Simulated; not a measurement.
**Notes on SrMgF$_{4}$**

```
Sr Mg F
1.0
     3.90991    0.00000    0.00000
     1.95495   -7.19415    0.00000
     0.00000    0.00000   -5.59920
Sr Mg F
2 2 8
Direct
  0.34183 0.31634 0.95382
  0.65817 0.68366 0.45382
  0.91650 0.16700 0.40520
  0.08350 0.83300 0.90520
  0.83980 0.32040 0.68700
  0.16020 0.67960 0.18700
  0.03270 0.93460 0.57090
  0.96730 0.06540 0.07090
  0.79990 0.40020 0.21310
  0.20010 0.59980 0.71310
  0.41570 0.16860 0.38700
  0.58430 0.83140 0.88700
```

Single point with r2SCAN, no spin polarisation. Cutoff 500 eV, PAW datasets, 7×7×5 Γ-centred k mesh, fermi-dirac filling (width 0.1 eV).

**Electronic structure.** The gap is 7.80 eV, indirect (the least direct gap found is 7.89 eV). A semilocal functional usually gives too small a gap.
**Stress.** The pressure is 1.4 GPa (compression positive), so with the atoms held at these fractions the cell would first expand.
**Band edges.** Within 0.7 eV of the edges, the states project mainly on F p (99 %) below the gap and on Sr s (44 %), Mg s (22 %) and F s (16 %) above it.
**Forces.** The largest is on F5 (and as large on other atoms): 0.25 eV/Å, components (0.00, -0.18, -0.17). It makes 168° with the line to a nearest neighbour, Mg3 at 1.93 Å, pointing away from it.

Origin: a database entry at a rescaled volume.

Time and hardware: the run behind this (12 atoms in its input) took 3.3 min of wall time on one thread (processor not recorded). The program was a development build.
